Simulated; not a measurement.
**How much do the gradients of ZrO2 depend on the method?**

Cell: a Materials Project structure (computed, not necessarily an observed phase).

Space group Pnma (No. 62); a = 7.6661, b = 3.4478, c = 5.4258 Å.

| site | Wyckoff | site symmetry | x | y | z |
| --- | --- | --- | --- | --- | --- |
| Zr | 4c | .m. | 0.8304 | 0.2500 | 0.1440 |
| O5 | 4c | .m. | 0.1100 | 0.2500 | 0.1084 |
| O6 | 4c | .m. | 0.3566 | 0.7500 | 0.1309 |

One atom of each set is listed.

First run. Computed with an electronic-structure code: DFT, PBE, plane waves and PAW, scalar-relativistic, 420 eV cutoff, Γ-centred 3×6×4 k-points, Fermi–Dirac smearing 0.02 eV.

| site | V_zz (10²¹ V/m²) | η |
| --- | --- | --- |
| Zr | -1.40 | 0.13 |
| O5 | 1.35 | 0.66 |
| O6 | -1.47 | 0.17 |

Second run. The same atoms and settings, except that the functional is r2SCAN and the cutoff is 500 eV.

(1) What does the second run give?

Answers

(1) 

| site | V_zz | η | change of V_zz |
| --- | --- | --- | --- |
| Zr | -1.46 | 0.10 | -0.06 |
| O5 | 1.33 | 0.67 | -0.02 |
| O6 | -1.51 | 0.20 | -0.04 |

The largest change of V_zz is on Zr, from -1.40 to -1.46. In per cent, |V_zz| changes by +4 on Zr, -2 to +3 on O (all sites that start above 0.5).

Without spin–orbit coupling (the program notes it for Zr) the gradients can shift by some per cent, and by up to a factor of two, as the program warns.

Timing: of two timed runs behind this (inputs of 12 atoms), the shorter took 15 s of wall time and the longer 32 s, on one thread of Intel Xeon Platinum 8488C (Sapphire Rapids). Launch command: `dft run input.yaml --threads 1 --pin off --max-ram 2560MiB --backend cpu --events-out ev --progress --plain --runs-dir out`. The hosts were shared with other jobs. The program was a development build.
